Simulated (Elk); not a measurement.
# As (Pm-3m) in Elk: further runs

Runs on As. Level: LDA. Tasks: equation of state.

Everything below comes from runs of Elk 11.2.3 (patched build). Logs are shortened: lines on timing, memory, paths and dates and some standing lists are left out, and cuts for length are marked.

## 1. The crystal as given

The structure is cubic, space group Pm-3m (No. 221). The conventional cell has a = 2.704 Å, b = 2.704 Å, c = 2.704 Å, α = 90.00°, β = 90.00°, γ = 90.00°. Around As (site symmetry m-3m) lie 6 As at 2.70 Å.

This isn't the form of As at room conditions, which is rhombohedral.

## 2. Equation of state, LDA, 18.58 Å³/atom (volume scaled by 0.94)

File elk.in:

```
tasks
  0

xctype
  3

rgkmax
  10.0

gmaxvr
  20.0

lmaxapw
  10

lmaxo
  8

nrmtscf
  1.5

nxlo
  2

lorbcnd
  .true.

nempty
  8

epspot
  1e-06

epsengy
  1e-05

maxscl
  120

stype
  3

swidth
  0.001837466

tforce
  .true.

sppath
  './'

avec
  5.00491900375 0.00000000000 0.00000000000
  0.00000000000 5.00491900375 0.00000000000
  0.00000000000 0.00000000000 5.00491900375

atoms
  1
  'As.in'
  1
  0.5000000000 0.5000000000 0.5000000000   0.000 0.000 0.000

ngridk
  10 10 10
```

File As.in:

```
 'As'                                       : spsymb
 'arsenic'                                  : spname
  -33.0000                                  : spzn
   136573.7220                              : spmass
  0.348155E-06    2.3900    44.7786    500    : rminsp, rmt, rmaxsp, nrmt
  12                                        : nstsp
   1   0   1   2.00000  T                   : nsp, lsp, ksp, occsp, spcore
   2   0   1   2.00000  T
   2   1   1   2.00000  T
   2   1   2   4.00000  T
   3   0   1   2.00000  T
   3   1   1   2.00000  T
   3   1   2   4.00000  T
   3   2   2   4.00000  F
   3   2   3   6.00000  F
   4   0   1   2.00000  F
   4   1   1   1.00000  F
   4   1   2   2.00000  F
   1                                        : apword
    0.1500   0  F                           : apwe0, apwdm, apwve
   0                                        : nlx
   5                                        : nlorb
   0   2                                    : lorbl, lorbord
    0.1500   0  F                           : lorbe0, lorbdm, lorbve
    0.1500   1  F
   1   2                                    : lorbl, lorbord
    0.1500   0  F                           : lorbe0, lorbdm, lorbve
    0.1500   1  F
   2   2                                    : lorbl, lorbord
    0.1500   0  F                           : lorbe0, lorbdm, lorbve
    0.1500   1  F
   2   2                                    : lorbl, lorbord
    0.1500   0  F                           : lorbe0, lorbdm, lorbve
   -1.4917   0  T
   0   2                                    : lorbl, lorbord
    0.1500   0  F                           : lorbe0, lorbdm, lorbve
   -0.5401   0  T
```

Potentials or basis: APW+lo converged.

Command:

```console
> OMP_NUM_THREADS=2 elk
```

INFO.OUT:

```text
┌─────────────────────────┐
│ Elk code version 11.2.3 │
└─────────────────────────┘

All units are atomic (Hartree, Bohr, etc.)

┌─────────────────────────────────────────────────┐
│ Ground-state run starting from atomic densities │
└─────────────────────────────────────────────────┘

Lattice vectors :
   5.004919004       0.000000000       0.000000000
   0.000000000       5.004919004       0.000000000
   0.000000000       0.000000000       5.004919004

Reciprocal lattice vectors :
   1.255401996       0.000000000       0.000000000
   0.000000000       1.255401996       0.000000000
   0.000000000       0.000000000       1.255401996

Unit cell volume      :    125.3692883
Brillouin zone volume :    1.978556445

Muffin-tin inner radius fraction :   0.1000000000E-01

Nuclei treated as point charges

Species : 1 (As)
 parameters loaded from : As.in
 name : arsenic
 nuclear charge    :   -33.00000000
 electronic charge :    33.00000000
 atomic mass :    136573.7220
 muffin-tin radius :    2.390000000
 number of radial points in muffin-tin :    749
 inner part over the whole radius :   0.9855713118E-02
 number on inner part of muffin-tin    :    535
 approximate nuclear radius :   0.7712558785E-04
 number of mesh points to nuclear radius :    270
 atomic positions (lattice), magnetic fields (Cartesian) :
  1 :   0.00000000  0.00000000  0.00000000    0.00000000  0.00000000  0.00000000

Total number of atoms per unit cell :    1
Total muffin-tin volume :    57.18502458
 ratio of muffin-tin to unit cell volume :   0.4561326409

Spin treatment :
 spin-unpolarised

Number of Bravais lattice symmetries :   48
Number of crystal symmetries         :   48
Crystal has inversion symmetry
Real symmetric eigensolver will be used

k-point grid :     10    10    10
k-point offset :    0.000000000       0.000000000       0.000000000
k-point set is reduced with full crystal symmetry group
Total number of k-points :       56

Muffin-tin radius times maximum |G+k| :    10.00000000
 using average radius
Maximum |G+k| for APW functions       :    4.184100418
Maximum (1/2)|G+k|²                   :    8.753348156
Maximum |G| for potential and density :    20.00000000
Constant for pseudocharge density :   12
 order of it for each species :   19
 order of it for pair densities of each species (exact exchange by exxq0 0: 21) :   19
Radial integration step length :    1

G-vector grid sizes :     32    32    32
Number of G-vectors :    16879

Maximum angular momentum used for
 APW functions            :   10
 outer part of muffin-tin :    8
 inner part of muffin-tin :    2

Total nuclear charge    :   -33.00000000
Total core charge       :    18.00000000
Total valence charge    :    15.00000000
Total excess charge     :    0.000000000
Total electronic charge :    33.00000000

Effective Wigner radius, rₛ :   0.9679721685

Number of empty states         :      8
Total number of valence states :     16
Total number of core states    :     18

Conduction state local-orbitals added automatically
Third-order local-orbitals added for an l without core states : F
Total number of local-orbitals :    112

Exchange-correlation functional :      3     0     0
 Perdew-Wang/Ceperley-Alder, Phys. Rev. B 45, 13244 (1992)
 gradient requirement :    0
 local density approximation (LDA)

Smearing type :    3
[... 16 lines left out ...]

Energies :
 Fermi                       :     0.15039182018316
 sum of occupied eigenvalues :     -1305.1064651335
 electron kinetic            :      2307.4412495404
 core electron kinetic       :      2125.5826958951
 Coulomb                     :     -4484.9655368242
 Coulomb potential           :     -3501.6074258240
 nuclear-nuclear             :     -308.67801784998
 electron-nuclear            :     -4857.2091028183
 Madelung                    :     -2734.1618239122
 xc potential                :     -110.94028884997
 exchange                    :     -77.814276823897
 correlation                 :     -2.9774933505756
 electron entropic           :    -0.90115881723611E-04
 total energy                :     -2258.3161475741

Density of states at Fermi energy :    8.123772756
 (states/Hartree/unit cell)

Estimated indirect band gap :   0.5658425681E-02
 from k-point 49 to k-point 12
Estimated direct band gap   :   0.2292135133E-01
 at k-point 27

Charges :
 core                        :    18.00000000
 valence                     :    15.00000000
 interstitial                :    1.548772481
 muffin-tins (core leakage)
  species : 1 (As)
   atom 1                    :    31.45122752     (  0.1580847180E-03)
 total in muffin-tins        :    31.45122752
 total calculated charge     :    32.99982060
 total charge                :    33.00000000
 error                       :   0.1793971498E-03

┌─────────────────┐
│ Loop number : 2 │
└─────────────────┘

Energies :
 Fermi                       :     0.15166702651122
 sum of occupied eigenvalues :     -1305.0697765777
 electron kinetic            :      2306.4984041897
 core electron kinetic       :      2125.0494416424
 Coulomb                     :     -4484.9726196067
 Coulomb potential           :     -3501.6083033304
 nuclear-nuclear             :     -308.67801784998
 electron-nuclear            :     -4857.2232026240
 Madelung                    :     -2734.1684679415
 xc potential                :     -109.95987743694
 exchange                    :     -77.814666864119
 correlation                 :     -2.9775007437886
 electron entropic           :    -0.90144268170246E-04
 total energy                :     -2259.2664731692

Density of states at Fermi energy :    8.126512247
 (states/Hartree/unit cell)

Estimated indirect band gap :   0.5652249989E-02
 from k-point 49 to k-point 12
Estimated direct band gap   :   0.2291774105E-01
 at k-point 27

Charges :
 core                        :    18.00000000
 valence                     :    15.00000000
 interstitial                :    1.548773951
 muffin-tins (core leakage)
  species : 1 (As)
   atom 1                    :    31.45122605     (  0.1580374707E-03)
 total in muffin-tins        :    31.45122605
 total calculated charge     :    32.99982065
 total charge                :    33.00000000
 error                       :   0.1793475340E-03

RMS change in Kohn-Sham potential (target) :   0.7708280983E-01 (  0.1000000000E-05)
Absolute change in total energy (target)   :   0.9503255951     (  0.1000000000E-04)

[... 12 loops left out; their totals and residuals stand in TOTENERGY.OUT and RMSDVS.OUT ...]

┌──────────────────┐
│ Loop number : 15 │
└──────────────────┘

Energies :
 Fermi                       :     0.29270616671963
 sum of occupied eigenvalues :     -1300.7145570887
 electron kinetic            :      2308.0253698925
 core electron kinetic       :      2125.7051651699
 Coulomb                     :     -4485.2841133027
 Coulomb potential           :     -3501.6960935883
 nuclear-nuclear             :     -308.67801784998
 electron-nuclear            :     -4857.8560527553
 Madelung                    :     -2734.4360665086
 xc potential                :     -107.04383339290
 exchange                    :     -77.832603148296
 correlation                 :     -2.9778372968968
 electron entropic           :    -0.93359664034502E-04
 total energy                :     -2258.0692772151

Density of states at Fermi energy :    8.450227089
 (states/Hartree/unit cell)

Estimated indirect band gap :   0.4967918136E-02
 from k-point 49 to k-point 12
Estimated direct band gap   :   0.2260008182E-01
 at k-point 27

Charges :
 core                        :    18.00000000
 valence                     :    15.00000000
 interstitial                :    1.551449177
 muffin-tins (core leakage)
  species : 1 (As)
   atom 1                    :    31.44855082     (  0.1544440850E-03)
 total in muffin-tins        :    31.44855082
 total calculated charge     :    32.99982468
 total charge                :    33.00000000
 error                       :   0.1753237962E-03

RMS change in Kohn-Sham potential (target) :   0.1480202833E-08 (  0.1000000000E-05)
Absolute change in total energy (target)   :   0.2505450993E-05 (  0.1000000000E-04)

Convergence targets achieved

┌──────────────────┐
│ Loop number : 16 │
└──────────────────┘

Energies :
 Fermi                       :     0.29270616672295
 sum of occupied eigenvalues :     -1300.7145570900
 electron kinetic            :      2308.0253698898
 core electron kinetic       :      2125.7051651700
 Coulomb                     :     -4485.2841133017
 Coulomb potential           :     -3501.6960935907
 nuclear-nuclear             :     -308.67801784998
 electron-nuclear            :     -4857.8560527516
 Madelung                    :     -2734.4360665064
 xc potential                :     -107.04383338907
 exchange                    :     -77.832603148236
 correlation                 :     -2.9778372968906
 electron entropic           :    -0.93359664399832E-04
 total energy                :     -2258.0692772167

Density of states at Fermi energy :    8.450227127
 (states/Hartree/unit cell)

Estimated indirect band gap :   0.4967918064E-02
 from k-point 49 to k-point 12
Estimated direct band gap   :   0.2260008181E-01
 at k-point 27

Charges :
 core                        :    18.00000000
 valence                     :    15.00000000
 interstitial                :    1.551449178
 muffin-tins (core leakage)
  species : 1 (As)
   atom 1                    :    31.44855082     (  0.1544440842E-03)
 total in muffin-tins        :    31.44855082
 total calculated charge     :    32.99982468
 total charge                :    33.00000000
 error                       :   0.1753237954E-03

┌──────────────────────────────┐
│ Self-consistent loop stopped │
└──────────────────────────────┘

Warning : core states of species 1 leak from the muffin-tin :   0.1544440842E-03

Wrote STATE.OUT

Forces :
 species :    1 (As)
  atom :    1
   Hellmann-Feynman          :     0.00000000   -0.00000000    0.00000000
   IBS                       :    -0.00000000    0.00000000    0.00000000
   total force               :     0.00000000    0.00000000    0.00000000
   total magnitude           :     0.00000000
```

It took 11 s on 2 threads of Arm Neoverse V2, shared host; peak memory 0.09 GiB.

Results:

* Free energy: -61445.1953 eV
* Band gap on the k mesh: none (metal or under the smearing width)
* Density of states at the Fermi level: 0.31 states/eV per cell

Caveat: some core charge leaks from the spheres.

## 3. Equation of state, LDA, 18.97 Å³/atom (volume scaled by 0.96)

Changes to elk.in since step 2:

```diff
@@ -52,5 +52,5 @@
 avec
-  5.00491900375 0.00000000000 0.00000000000
-  0.00000000000 5.00491900375 0.00000000000
-  0.00000000000 0.00000000000 5.00491900375
+  5.04016607357 0.00000000000 0.00000000000
+  0.00000000000 5.04016607357 0.00000000000
+  0.00000000000 0.00000000000 5.04016607357
```

As.in is that of step 2.

Potentials or basis: APW+lo converged.

Command:

```console
> OMP_NUM_THREADS=2 elk
```

It took 11 s on 2 threads of Arm Neoverse V2, shared host; peak memory 0.09 GiB.

The run converged. Its results:

- Free energy: -61445.1990 eV
- Band gap on the k mesh: none (metal or under the smearing width)
- Density of states at the Fermi level: 0.32 states/eV per cell

Caveat: some core charge leaks from the spheres.

## 4. Equation of state, LDA, 19.37 Å³/atom (volume scaled by 0.98)

Changes to elk.in since step 3:

```diff
@@ -52,5 +52,5 @@
 avec
-  5.04016607357 0.00000000000 0.00000000000
-  0.00000000000 5.04016607357 0.00000000000
-  0.00000000000 0.00000000000 5.04016607357
+  5.07492693802 0.00000000000 0.00000000000
+  0.00000000000 5.07492693802 0.00000000000
+  0.00000000000 0.00000000000 5.07492693802
```

As.in is that of step 3.

Command:

```console
> OMP_NUM_THREADS=2 elk
```

Run time: 11 s. Hardware: 2 threads of Arm Neoverse V2, shared host; peak memory 0.09 GiB.

Results (log left out):

```
Free energy                          : -61445.1977 eV
Band gap on the k mesh               : none (metal or under the smearing width)
Density of states at the Fermi level : 0.31 states/eV per cell
```

Caveat: some core charge leaks from the spheres.

## 5. Equation of state, LDA, 19.76 Å³/atom

Changes to elk.in since step 4:

```diff
@@ -52,5 +52,5 @@
 avec
-  5.07492693802 0.00000000000 0.00000000000
-  0.00000000000 5.07492693802 0.00000000000
-  0.00000000000 0.00000000000 5.07492693802
+  5.10921802507 0.00000000000 0.00000000000
+  0.00000000000 5.10921802507 0.00000000000
+  0.00000000000 0.00000000000 5.10921802507
```

As.in is that of step 4.

Command:

```console
> OMP_NUM_THREADS=2 elk
```

Run time: 11 s. Hardware: 2 threads of Arm Neoverse V2, shared host; peak memory 0.09 GiB.

It converged, with:

- Free energy: -61445.1919 eV
- Band gap on the k mesh: none (metal or under the smearing width)
- Density of states at the Fermi level: 0.30 states/eV per cell

Caveat: some core charge leaks from the spheres.

## 6. Equation of state, LDA, 20.16 Å³/atom (volume scaled by 1.02)

Changes to elk.in since step 5:

```diff
@@ -52,5 +52,5 @@
 avec
-  5.10921802507 0.00000000000 0.00000000000
-  0.00000000000 5.10921802507 0.00000000000
-  0.00000000000 0.00000000000 5.10921802507
+  5.14305489206 0.00000000000 0.00000000000
+  0.00000000000 5.14305489206 0.00000000000
+  0.00000000000 0.00000000000 5.14305489206
```

As.in is that of step 5.

Potentials or basis: APW+lo converged.

Command:

```console
> OMP_NUM_THREADS=2 elk
```

Wall time 11 s (2 threads of Arm Neoverse V2, shared host); peak memory 0.09 GiB.

It converged, with:

```yaml
Free_energy: -61445.1822 eV
Band_gap_on_the_k_mesh: none (metal or under the smearing width)
Density_of_states_at_the_Fermi_level: 0.29 states/eV per cell
```

Caveat: some core charge leaks from the spheres.

## 7. Equation of state, LDA, 20.55 Å³/atom (volume scaled by 1.04)

Changes to elk.in since step 6:

```diff
@@ -52,5 +52,5 @@
 avec
-  5.14305489206 0.00000000000 0.00000000000
-  0.00000000000 5.14305489206 0.00000000000
-  0.00000000000 0.00000000000 5.14305489206
+  5.17645228831 0.00000000000 0.00000000000
+  0.00000000000 5.17645228831 0.00000000000
+  0.00000000000 0.00000000000 5.17645228831
```

As.in is that of step 6.

Command:

```console
> OMP_NUM_THREADS=2 elk
```

Wall time 12 s (2 threads of Arm Neoverse V2, shared host); peak memory 0.09 GiB.

It converged, with:

```
Free energy                          : -61445.1689 eV
Band gap on the k mesh               : none (metal or under the smearing width)
Density of states at the Fermi level : 0.28 states/eV per cell
```

Caveat: some core charge leaks from the spheres.

## 8. Equation of state, LDA, 20.95 Å³/atom (volume scaled by 1.06)

Changes to elk.in since step 7:

```diff
@@ -52,5 +52,5 @@
 avec
-  5.17645228831 0.00000000000 0.00000000000
-  0.00000000000 5.17645228831 0.00000000000
-  0.00000000000 0.00000000000 5.17645228831
+  5.20942421083 0.00000000000 0.00000000000
+  0.00000000000 5.20942421083 0.00000000000
+  0.00000000000 0.00000000000 5.20942421083
```

As.in is that of step 7.

Command:

```console
> OMP_NUM_THREADS=2 elk
```

Run time: 12 s. Hardware: 2 threads of Arm Neoverse V2, shared host; peak memory 0.09 GiB.

It converged, with:

| Quantity | Value |
| --- | --- |
| Free energy | -61445.1523 eV |
| Band gap on the k mesh | none (metal or under the smearing width) |
| Density of states at the Fermi level | 0.28 states/eV per cell |

Caveat: some core charge leaks from the spheres.

## 9. Equation of state, LDA

Potentials or basis: APW+lo converged.

This step only gathers the single runs of the series.

Results:

```
Equilibrium volume                      : 19.06 Å³/atom
Bulk modulus                            : 95 GPa
Pressure derivative of the bulk modulus : 4.2
```

Energy against volume, from the lowest point:
| volume (Å³/atom) | energy (meV/atom) |
| --- | --- |
| 18.578 | 3.69 |
| 18.973 | 0.00 |
| 19.368 | 1.28 |
| 19.764 | 7.03 |
| 20.159 | 16.76 |
| 20.554 | 30.09 |
| 20.949 | 46.68 |
